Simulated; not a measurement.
The system is MnPt.

```xyz
2
Lattice="2.8300 0.0000 0.0000 0.0000 2.8300 0.0000 0.0000 0.0000 3.6600" Properties=species:S:1:pos:R:3 pbc="T T T"
Pt    1.4150    1.4150    1.8300
Mn    0.0000    0.0000    0.0000
```

Base run:

| Property | Result |
| --- | --- |
| Program | unnamed code |
| Functional | PBE |
| Potentials or basis | all-electron LAPW, scalar-relativistic |
| Cutoff | 266 eV (chosen from the basis error) |
| Basis error allowed | 0.001 eV/atom |
| k mesh | 9 × 9 × 7 |
| Occupations | gaussian, width 0.016 eV |
| Spin | collinear spin, ferromagnetic start |
| Starting moments | [0.0, 4.0] μB |

Its results: pressure 4.3 GPa; net moment 4.15 μB per cell; site moments Pt +0.35; Mn +3.78 μB.

Question: The run is repeated on the same cell with these changes: functional from PBE to PBEsol; occupations from gaussian, width 0.016 eV to fermi-dirac, width 0.05 eV. What comes out?

Answer: Pressure -4.1 GPa; net moment 4.14 μB per cell; site moments Pt +0.35; Mn +3.75 μB.

Wall times with 2 atoms in the input: PBE single point, 25 s; PBEsol band structure, 30 s. They ran on 2 threads of Arm Neoverse V2. The times give a sense of scale, and aren't a controlled comparison. The hosts were shared, and the program was a development build.
